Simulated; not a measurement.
The system is TiPd2.

```
Pd Ti
1.0
    -1.63740    1.63740    4.38823
     1.63740   -1.63740    4.38823
     1.63740    1.63740   -4.38823
Pd Ti
2 1
Cartesian
  0.0000 0.0000 3.0115
  0.0000 0.0000 5.7650
  0.0000 0.0000 0.0000
```

The cell comes from a database or a generator and needn't be the stable form of this composition.

| Quantity | Value |
| --- | --- |
| Program | unnamed code |
| Task | relaxation of cell and atoms |
| Functional | LDA |
| Potentials or basis | built-in PAW |
| Cutoff | 420 eV (not typed: the program's choice for these potentials) |
| k mesh | 11 × 11 × 11 |
| Occupations | fermi-dirac, width 0.05 eV |
| Spin | no spin polarisation |

At the start: volume 15.69 Å³/atom.

Problem. How do energy, volume and symmetry change on relaxing?

Solution. It ends after 6 steps and the volume is 14.49 Å³/atom (-7.6 %); space group I4/mmm (No. 139, to 0.05 Å).

Step by step:
| step | energy change (eV) | largest force (eV/Å) | volume (Å³) |
| --- | --- | --- | --- |
| 1 | 0.0000 | 0.1465 | 47.06 |
| 2 | -0.0794 | 0.1624 | 41.24 |
| 3 | -0.1589 | 0.0171 | 43.86 |
| 4 | -0.1610 | 0.0112 | 43.49 |
| 5 | -0.1610 | 0.0032 | 43.48 |
| 6 | -0.1602 | 0.0033 | 43.48 |

Final structure:
```
CELL_PARAMETERS angstrom
-1.60032 1.60032 4.24477
1.60032 -1.60032 4.24477
1.60032 1.60032 -4.24477
ATOMIC_POSITIONS crystal
Pd 0.34213 0.34213 0.00000
Pd 0.65787 0.65787 0.00000
Ti 0.00000 0.00000 0.00000
```

Caveat: the plane-wave basis is chosen anew once the cell has moved, so the energies of steps on either side of that aren't comparable; the PAW data sets come from PBE, with cores solved anew for the run's functional, which leaves a small shift of forces and pressure.

Run time: the LDA cell relaxation behind this (3 atoms in its input) needed 28 s of wall time on 2 threads of Arm Neoverse V1, with a peak memory of 0.43 GiB. Command: `dft run input.yaml --threads 2 --pin off --max-ram 5632MiB --backend cpu --events-out ev --progress --plain --runs-dir out`. The host was shared, so the time is rough. The program was a development build.
